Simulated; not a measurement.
The system is CrBr2.

```xyz
3
Lattice="3.7447 -1.8311 0.0000 3.7447 1.8311 0.0000 -0.7268 0.0000 6.4659" Properties=species:S:1:pos:R:3 pbc="T T T"
Br    2.0956    0.0000    4.9579
Br    4.6669    0.0000    1.5080
Cr    0.0000    0.0000    0.0000
```

The cell is a database's computed one.

Base run:

```yaml
Program: an electronic-structure code
Functional: r2SCAN
Potentials_or_basis: all-electron LAPW, scalar-relativistic
Cutoff: 250 eV (chosen from the basis error)
Basis_error_allowed: 0.002 eV/atom
k_mesh: 8 × 8 × 4
Occupations: fermi-dirac, width 0.05 eV
Spin: collinear spin, ferromagnetic start
Starting_moments: "[0.0, 0.0, 3.0] μB"
```

Its results: band gap on the k mesh 1.12 eV, indirect (least direct gap 1.30 eV); pressure -0.7 GPa; net moment 4.00 μB per cell; site moments Br -0.02; Cr +3.75 μB; largest force 0.101 eV/Å.

Task: The run is repeated on the same cell with these changes: functional from r2SCAN to PBEsol. What comes out?

Result: Band gap on the k mesh 0.43 eV, indirect (least direct gap 0.64 eV); pressure -2.4 GPa; net moment 4.00 μB per cell; site moments Br -0.02; Cr +3.69 μB; largest force 0.396 eV/Å.

r2SCAN gives the wider gap, since meta-GGAs in the generalised Kohn-Sham scheme recover part of the derivative discontinuity.

Caveats: this functional lacks dispersion, which binds the layers, so the pressure and a relaxed spacing across them are unreliable (some runs).

A k mesh can miss the band edges.

Wall-clock times with 3 atoms in the input: PBEsol band structure, 18 s; r2SCAN band structure, 24 s. They ran on 4 threads of Intel Xeon 6975P-C (Granite Rapids). Launch command: `dft run input.yaml --threads 4 --pin off --max-ram 12288MiB --backend cpu --events-out ev --progress --plain --runs-dir out`. This isn't a like-for-like benchmark. The hosts were shared with other jobs. The program was a development build.
